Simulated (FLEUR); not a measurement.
# TiRh (P4/mmm) in FLEUR: notebook

One crystal, TiRh, is run at these levels: r2SCAN; tasks: band structure, equation of state.

Program: FLEUR MaX-R8.1 (later development tree). These are calculated values, not measurements. Logs are shortened: lines on timing, memory, paths and dates and some standing lists are left out, and cuts for length are marked.

## Step 1: The structure

Symmetry: P4/mmm, No. 123, tetragonal system. The conventional cell has a = 2.988 Å, b = 2.988 Å, c = 3.350 Å, α = 90.00°, β = 90.00°, γ = 90.00°. Rh (site symmetry 4/mmm) has 8 Ti at 2.70 Å and 4 Rh at 2.99 Å as nearest neighbours. Ti (site symmetry 4/mmm) has 8 Rh at 2.70 Å and 4 Ti at 2.99 Å as nearest neighbours.

## Step 2: Band structure, r2SCAN

The input, inp.xml:

```xml
<?xml version="1.0" encoding="UTF-8" standalone="no"?>
<fleurInput fleurInputVersion="0.39">
   <comment>
      TiRh                                                                                                
   </comment>
   <calculationSetup>
      <cutoffs Kmax="4.52" Gmax="14.0" GmaxXC="14.0" numbands="0"/>
      <scfLoop itmax="80" minDistance="0.0001" maxIterBroyd="30" imix="Anderson" alpha="0.05" precondParam="0.0" spinf="2.0" sdNocoIR="T"/>
      <coreElectrons ctail="F" frcor="F" kcrel="0" coretail_lmax="0"/>
      <xcFunctional name="LibXC" relativisticCorrections="F">
         <LibXCName exchange="mgga_x_r2scan" correlation="mgga_c_r2scan"/>
         <AuxGGA exchange="117" correlation="130"/>
      </xcFunctional>
      <magnetism jspins="1"/>
      <soc l_soc="F" theta="0.0" phi="0.0" spav="F"/>
      <expertModes spex="0" secvar="F"/>
      <geometryOptimization l_f="F" forcealpha="1.0" forcemix="BFGS" epsdisp="0.00001" epsforce="0.00001"/>
      <ldaU l_linMix="F" mixParam="0.05" spinf="1.0"/>
   </calculationSetup>
   <cell>
      <bzIntegration valenceElectrons="29.0" mode="hist" fermiSmearingEnergy="0.00183747">
         <kPointListSelection listName="default-1"/>
         <!-- k-points included here -->
         <xi:include xmlns:xi="http://www.w3.org/2001/XInclude" href="kpts.xml"> </xi:include>
      </bzIntegration>
      <!-- symmetry operations included here -->
[... 35 lines left out ...]
         </electronConfig>
         <energyParameters s="4" p="4" d="3" f="4"/>
         <lo type="SCLO" l="0" n="3" eDeriv="0"/>
         <lo type="SCLO" l="1" n="3" eDeriv="0"/>
         <lo type="SCLO" l="1" n="3" eDeriv="1"/>
         <lo type="SCLO" l="2" n="3" eDeriv="2"/>
         <lo type="SCLO" l="3" n="4" eDeriv="2"/>
      </species>
   </atomSpecies>
   <atomGroups>
      <atomGroup species="Rhodium (Rh)">
         <relPos label="                   1">.0000000000 .0000000000 .0000000000</relPos>
         <force calculate="T" relaxXYZ="TTT"/>
      </atomGroup>
      <atomGroup species="Titanium (Ti)">
         <relPos label="                   2">1.000/2.000 1.000/2.000 1.000/2.000</relPos>
         <force calculate="T" relaxXYZ="TTT"/>
      </atomGroup>
   </atomGroups>
   <output dos="F" band="F" slice="F">
      <checks vchk="F" cdinf="F"/>
      <bandDOS minEnergy="-.5*Htr" maxEnergy="0.5*Htr" sigma="0.015" storeEVData="T"/>
      <vacuumDOS vacdos="F" integ="F" star="F" nstars="0" locx1="0.0" locy1="0.0" locx2="0.0" locy2="0.0" nstm="0" tworkf="0.0"/>
      <unfoldingBand unfoldBand="F" supercellX="1" supercellY="1" supercellZ="1"/>
      <plotting iplot="0" polar="F">
         <plot TwoD="T" vec1="  1.0  0.0  0.0" vec2="  0.0  1.0  0.0" vec3="  0.0  0.0  1.0" zero="  0.0  0.0  0.0" file="plot"/>
      </plotting>
      <chargeDensitySlicing numkpt="0" minEigenval="0.0" maxEigenval="0.0" nnne="0" pallst="F"/>
      <specialOutput eonly="F"/>
      <moessbauerParams electricFieldGradient="T" isomerShift="T" coreHyperfine="T" valenceHyperfine="T"/>
      <magneticCircularDichroism mcd="F" energyLo="-10.0" energyUp="0.0"/>
   </output>
  <!-- We include the file relax.xml here to enable relaxations (see documentation) -->
  <xi:include xmlns:xi="http://www.w3.org/2001/XInclude" href="relax.xml"> <xi:fallback/> </xi:include>
</fleurInput>
```

The input, crystal.txt:

```
TiRh
&input cartesian=F /
2.9880000000  0.0000000000  0.0000000000
0.0000000000  2.9880000000  0.0000000000
0.0000000000  0.0000000000  3.3500000000
1.8897261246
1.0 1.0 1.0

2
45 0.0000000000  0.0000000000  0.0000000000
22 0.5000000000  0.5000000000  0.5000000000

&kpt div1=9 div2=9 div3=8 gamma=T /
```

The input, inp.xml (bands):

```
<?xml version="1.0" encoding="UTF-8" standalone="no"?>
<fleurInput fleurInputVersion="0.39">
   <comment>
      TiRh                                                                                                
   </comment>
   <calculationSetup>
      <cutoffs Kmax="4.52" Gmax="14.0" GmaxXC="14.0" numbands="0"/>
      <scfLoop itmax="80" minDistance="0.0001" maxIterBroyd="30" imix="Anderson" alpha="0.05" precondParam="0.0" spinf="2.0" sdNocoIR="T"/>
      <coreElectrons ctail="F" frcor="F" kcrel="0" coretail_lmax="0"/>
      <xcFunctional name="LibXC" relativisticCorrections="F">
         <LibXCName exchange="mgga_x_r2scan" correlation="mgga_c_r2scan"/>
         <AuxGGA exchange="117" correlation="130"/>
      </xcFunctional>
      <magnetism jspins="1"/>
      <soc l_soc="F" theta="0.0" phi="0.0" spav="F"/>
      <expertModes spex="0" secvar="F"/>
      <geometryOptimization l_f="F" forcealpha="1.0" forcemix="BFGS" epsdisp="0.00001" epsforce="0.00001"/>
      <ldaU l_linMix="F" mixParam="0.05" spinf="1.0"/>
   </calculationSetup>
   <cell>
      <bzIntegration valenceElectrons="29.0" mode="hist" fermiSmearingEnergy="0.00183747">
         <kPointListSelection listName="path-1"/>
         <!-- k-points included here -->
         <xi:include xmlns:xi="http://www.w3.org/2001/XInclude" href="kpts.xml"> </xi:include>
      </bzIntegration>
      <!-- symmetry operations included here -->
[... 36 lines left out ...]
         <energyParameters s="4" p="4" d="3" f="4"/>
         <lo type="SCLO" l="0" n="3" eDeriv="0"/>
         <lo type="SCLO" l="1" n="3" eDeriv="0"/>
         <lo type="SCLO" l="1" n="3" eDeriv="1"/>
         <lo type="SCLO" l="2" n="3" eDeriv="2"/>
         <lo type="SCLO" l="3" n="4" eDeriv="2"/>
      </species>
   </atomSpecies>
   <atomGroups>
      <atomGroup species="Rhodium (Rh)">
         <relPos label="                   1">.0000000000 .0000000000 .0000000000</relPos>
         <force calculate="T" relaxXYZ="TTT"/>
      </atomGroup>
      <atomGroup species="Titanium (Ti)">
         <relPos label="                   2">1.000/2.000 1.000/2.000 1.000/2.000</relPos>
         <force calculate="T" relaxXYZ="TTT"/>
      </atomGroup>
   </atomGroups>
   <output dos="F" band="T" slice="F">
      <checks vchk="F" cdinf="F"/>
      <bandDOS minEnergy="-.5*Htr" maxEnergy="0.5*Htr" sigma="0.015" storeEVData="T"/>
      <vacuumDOS vacdos="F" integ="F" star="F" nstars="0" locx1="0.0" locy1="0.0" locx2="0.0" locy2="0.0" nstm="0" tworkf="0.0"/>
      <unfoldingBand unfoldBand="F" supercellX="1" supercellY="1" supercellZ="1"/>
      <plotting iplot="0" polar="F">
         <plot TwoD="T" vec1="  1.0  0.0  0.0" vec2="  0.0  1.0  0.0" vec3="  0.0  0.0  1.0" zero="  0.0  0.0  0.0" file="plot"/>
      </plotting>
      <chargeDensitySlicing numkpt="0" minEigenval="0.0" maxEigenval="0.0" nnne="0" pallst="F"/>
      <specialOutput eonly="F"/>
      <moessbauerParams electricFieldGradient="T" isomerShift="T" coreHyperfine="T" valenceHyperfine="T"/>
      <magneticCircularDichroism mcd="F" energyLo="-10.0" energyUp="0.0"/>
   </output>
  <!-- We include the file relax.xml here to enable relaxations (see documentation) -->
  <xi:include xmlns:xi="http://www.w3.org/2001/XInclude" href="relax.xml"> <xi:fallback/> </xi:include>
</fleurInput>
```

Potentials or basis: all-electron, FLAPW.

The run is started by

```console
$ inpgen -f crystal.txt -profile fastHighL
$ # inp.xml edited to the form shown
$ fleur_MPI
$ fleur_MPI   # second run, on inp.xml (bands)
```

What it wrote:

```text
Welcome to FLEUR        (www.flapw.de)
      MaX-Release 8.1          (www.max-centre.eu)
 func_ids         498         497         498         497
 MetaGGA potential functional detected - V_tau will be computed
 Auxiliary Potential for radial basis: exchange=         117  correlation=         130
The functional 'Re-regularized SCAN exchange by Furness et al' is an exchange functional, it belongs to the 'MGGA' family and is defined in the reference(s):
[1] J. W. Furness, A. D. Kaplan, J. Ning, J. P. Perdew, and J. Sun.,  J. Phys. Chem. Lett. 11, 8208-8215 (2020)
[2] J. W. Furness, A. D. Kaplan, J. Ning, J. P. Perdew, and J. Sun.,  J. Phys. Chem. Lett. 11, 9248-9248 (2020)
The functional 'Re-regularized SCAN correlation by Furness et al' is a correlation functional, it belongs to the 'MGGA' family and is defined in the reference(s):
[1] J. W. Furness, A. D. Kaplan, J. Ning, J. P. Perdew, and J. Sun.,  J. Phys. Chem. Lett. 11, 8208-8215 (2020)
[2] J. W. Furness, A. D. Kaplan, J. Ning, J. P. Perdew, and J. Sun.,  J. Phys. Chem. Lett. 11, 9248-9248 (2020)
 Using same functional for VXC and EXC

 ========== k-point set info ==========
 Selected k-point list: default-1
 k-point list type: mesh
 9 x 9 x 8
 Number of k points: 75

 ------------Calculation Setup---------------------------
 Number of MPI-tasks      :            1
 Number of PE/node        :            1
 Number of OMP-threads    :            1
 Most efficient MPI parallelization for:
           1           3           5          15          25          75
 Additional eigenvalue parallelization possible
 Number of basis functions:          402
 Approximate size of matrices (H+S) per k-point:         0.002 GB
 --------------------------------------------------------
The functional 'Hammer, Hansen, and Norskov' is an exchange functional, it belongs to the 'GGA' family and is defined in the reference(s):
[1] B. Hammer, L. B. Hansen, and J. K. Nørskov.,  Phys. Rev. B 59, 7413 (1999)
The functional 'Perdew, Burke & Ernzerhof' is a correlation functional, it belongs to the 'GGA' family and is defined in the reference(s):
[1] J. P. Perdew, K. Burke, and M. Ernzerhof.,  Phys. Rev. Lett. 77, 3865 (1996)
[2] J. P. Perdew, K. Burke, and M. Ernzerhof.,  Phys. Rev. Lett. 78, 1396 (1997)
 Using same functional for VXC and EXC
 Using auxiliary GGA potential for the first iteration of MetaGGA calculation.
 Reset of history
 Reset of history
 Iteration:     1   Distance:      31.06519587 me/bohr^3
The functional 'Hammer, Hansen, and Norskov' is an exchange functional, it belongs to the 'GGA' family and is defined in the reference(s):
[1] B. Hammer, L. B. Hansen, and J. K. Nørskov.,  Phys. Rev. B 59, 7413 (1999)
The functional 'Perdew, Burke & Ernzerhof' is a correlation functional, it belongs to the 'GGA' family and is defined in the reference(s):
[1] J. P. Perdew, K. Burke, and M. Ernzerhof.,  Phys. Rev. Lett. 77, 3865 (1996)
[2] J. P. Perdew, K. Burke, and M. Ernzerhof.,  Phys. Rev. Lett. 78, 1396 (1997)
 Using same functional for VXC and EXC
 Iteration:     2   Distance:      26.96950805 me/bohr^3
The functional 'Hammer, Hansen, and Norskov' is an exchange functional, it belongs to the 'GGA' family and is defined in the reference(s):
[1] B. Hammer, L. B. Hansen, and J. K. Nørskov.,  Phys. Rev. B 59, 7413 (1999)
The functional 'Perdew, Burke & Ernzerhof' is a correlation functional, it belongs to the 'GGA' family and is defined in the reference(s):
[1] J. P. Perdew, K. Burke, and M. Ernzerhof.,  Phys. Rev. Lett. 77, 3865 (1996)
[2] J. P. Perdew, K. Burke, and M. Ernzerhof.,  Phys. Rev. Lett. 78, 1396 (1997)
 Using same functional for VXC and EXC
 Iteration:     3   Distance:      25.37465344 me/bohr^3
The functional 'Hammer, Hansen, and Norskov' is an exchange functional, it belongs to the 'GGA' family and is defined in the reference(s):
[1] B. Hammer, L. B. Hansen, and J. K. Nørskov.,  Phys. Rev. B 59, 7413 (1999)
The functional 'Perdew, Burke & Ernzerhof' is a correlation functional, it belongs to the 'GGA' family and is defined in the reference(s):
[1] J. P. Perdew, K. Burke, and M. Ernzerhof.,  Phys. Rev. Lett. 77, 3865 (1996)
[2] J. P. Perdew, K. Burke, and M. Ernzerhof.,  Phys. Rev. Lett. 78, 1396 (1997)
 Using same functional for VXC and EXC
 Iteration:     4   Distance:      10.66483317 me/bohr^3
The functional 'Hammer, Hansen, and Norskov' is an exchange functional, it belongs to the 'GGA' family and is defined in the reference(s):
[1] B. Hammer, L. B. Hansen, and J. K. Nørskov.,  Phys. Rev. B 59, 7413 (1999)
The functional 'Perdew, Burke & Ernzerhof' is a correlation functional, it belongs to the 'GGA' family and is defined in the reference(s):
[1] J. P. Perdew, K. Burke, and M. Ernzerhof.,  Phys. Rev. Lett. 77, 3865 (1996)
[2] J. P. Perdew, K. Burke, and M. Ernzerhof.,  Phys. Rev. Lett. 78, 1396 (1997)
 Using same functional for VXC and EXC
 Iteration:     5   Distance:       6.07417109 me/bohr^3
The functional 'Hammer, Hansen, and Norskov' is an exchange functional, it belongs to the 'GGA' family and is defined in the reference(s):
[1] B. Hammer, L. B. Hansen, and J. K. Nørskov.,  Phys. Rev. B 59, 7413 (1999)
The functional 'Perdew, Burke & Ernzerhof' is a correlation functional, it belongs to the 'GGA' family and is defined in the reference(s):
[1] J. P. Perdew, K. Burke, and M. Ernzerhof.,  Phys. Rev. Lett. 77, 3865 (1996)
[2] J. P. Perdew, K. Burke, and M. Ernzerhof.,  Phys. Rev. Lett. 78, 1396 (1997)
 Using same functional for VXC and EXC
 Iteration:     6   Distance:       3.85400471 me/bohr^3
The functional 'Hammer, Hansen, and Norskov' is an exchange functional, it belongs to the 'GGA' family and is defined in the reference(s):
[1] B. Hammer, L. B. Hansen, and J. K. Nørskov.,  Phys. Rev. B 59, 7413 (1999)
The functional 'Perdew, Burke & Ernzerhof' is a correlation functional, it belongs to the 'GGA' family and is defined in the reference(s):
[1] J. P. Perdew, K. Burke, and M. Ernzerhof.,  Phys. Rev. Lett. 77, 3865 (1996)
[2] J. P. Perdew, K. Burke, and M. Ernzerhof.,  Phys. Rev. Lett. 78, 1396 (1997)
 Using same functional for VXC and EXC
[... 40 lines left out ...]
[2] J. P. Perdew, K. Burke, and M. Ernzerhof.,  Phys. Rev. Lett. 78, 1396 (1997)
 Using same functional for VXC and EXC
 Iteration:    13   Distance:       0.00865857 me/bohr^3
The functional 'Hammer, Hansen, and Norskov' is an exchange functional, it belongs to the 'GGA' family and is defined in the reference(s):
[1] B. Hammer, L. B. Hansen, and J. K. Nørskov.,  Phys. Rev. B 59, 7413 (1999)
The functional 'Perdew, Burke & Ernzerhof' is a correlation functional, it belongs to the 'GGA' family and is defined in the reference(s):
[1] J. P. Perdew, K. Burke, and M. Ernzerhof.,  Phys. Rev. Lett. 77, 3865 (1996)
[2] J. P. Perdew, K. Burke, and M. Ernzerhof.,  Phys. Rev. Lett. 78, 1396 (1997)
 Using same functional for VXC and EXC
 Iteration:    14   Distance:       0.00047510 me/bohr^3
The functional 'Hammer, Hansen, and Norskov' is an exchange functional, it belongs to the 'GGA' family and is defined in the reference(s):
[1] B. Hammer, L. B. Hansen, and J. K. Nørskov.,  Phys. Rev. B 59, 7413 (1999)
The functional 'Perdew, Burke & Ernzerhof' is a correlation functional, it belongs to the 'GGA' family and is defined in the reference(s):
[1] J. P. Perdew, K. Burke, and M. Ernzerhof.,  Phys. Rev. Lett. 77, 3865 (1996)
[2] J. P. Perdew, K. Burke, and M. Ernzerhof.,  Phys. Rev. Lett. 78, 1396 (1997)
 Using same functional for VXC and EXC
 Iteration:    15   Distance:       0.00082240 me/bohr^3
The functional 'Hammer, Hansen, and Norskov' is an exchange functional, it belongs to the 'GGA' family and is defined in the reference(s):
[1] B. Hammer, L. B. Hansen, and J. K. Nørskov.,  Phys. Rev. B 59, 7413 (1999)
The functional 'Perdew, Burke & Ernzerhof' is a correlation functional, it belongs to the 'GGA' family and is defined in the reference(s):
[1] J. P. Perdew, K. Burke, and M. Ernzerhof.,  Phys. Rev. Lett. 77, 3865 (1996)
[2] J. P. Perdew, K. Burke, and M. Ernzerhof.,  Phys. Rev. Lett. 78, 1396 (1997)
 Using same functional for VXC and EXC
 Iteration:    16   Distance:       0.00012847 me/bohr^3
The functional 'Hammer, Hansen, and Norskov' is an exchange functional, it belongs to the 'GGA' family and is defined in the reference(s):
[1] B. Hammer, L. B. Hansen, and J. K. Nørskov.,  Phys. Rev. B 59, 7413 (1999)
The functional 'Perdew, Burke & Ernzerhof' is a correlation functional, it belongs to the 'GGA' family and is defined in the reference(s):
[1] J. P. Perdew, K. Burke, and M. Ernzerhof.,  Phys. Rev. Lett. 77, 3865 (1996)
[2] J. P. Perdew, K. Burke, and M. Ernzerhof.,  Phys. Rev. Lett. 78, 1396 (1997)
 Using same functional for VXC and EXC
 Iteration:    17   Distance:       0.00001304 me/bohr^3

 ********************************************************************
 Run finished successfully
 Stop message:
   all done
 ********************************************************************
```

Wall time 95 s (1 thread of Arm Neoverse V1, shared host); peak memory 0.09 GiB.

Results:

| Quantity | Value |
| --- | --- |
| Free energy | -153456.7049 eV |
| Band gap along the path | none (metal or under the smearing width) |
| Valence electrons inside the program's atomic spheres | Rh 16.13; Ti 9.81 (radii Rh 2.55, Ti 2.17 bohr) |

Levels at the corners of the path, in eV from the Fermi level:
```tsv
point	band 12	band 13	band 14	band 15	band 16	band 17	band 18	band 19
Γ	-2.59	-2.59	-1.92	0.39	1.34	2.60	2.68	2.68
X	-3.26	-2.64	-1.83	-0.90	-0.21	0.65	1.23	1.62
M	-4.36	-0.42	0.72	1.32	1.32	2.08	2.89	2.89
Γ	-2.59	-2.59	-1.92	0.39	1.34	2.60	2.68	2.68
Z	-2.43	-2.43	-1.52	-1.26	-0.51	0.81	0.81	1.98
R	-3.31	-1.38	0.14	0.42	0.46	0.86	2.60	2.70
A	-2.13	-1.66	-1.66	-1.05	-0.40	2.41	2.94	8.99
Z	-2.43	-2.43	-1.52	-1.26	-0.51	0.81	0.81	1.98
X	-3.26	-2.64	-1.83	-0.90	-0.21	0.65	1.23	1.62
R	-3.31	-1.38	0.14	0.42	0.46	0.86	2.60	2.70
M	-4.36	-0.42	0.72	1.32	1.32	2.08	2.89	2.89
A	-2.13	-1.66	-1.66	-1.05	-0.40	2.41	2.94	8.99
```

Core levels (eV from the Fermi level):
```
atom                                                                                                                             levels
1 Rh  1s1/2 -23024.5, 2s1/2 -3334.4, 2p1/2 -3086.4, 2p3/2 -2941.8, 3s1/2 -593.1, 3p1/2 -496.1, 3p3/2 -471.2, 3d3/2 -299.8, 3d5/2 -294.9
2 Ti                                                                            1s1/2 -4864.2, 2s1/2 -532.6, 2p1/2 -443.5, 2p3/2 -437.8
```

Caveat: the meta-GGA is that of a development version, with a GGA for the radial functions and cores and without core tails.

[end of part 1 of 2]
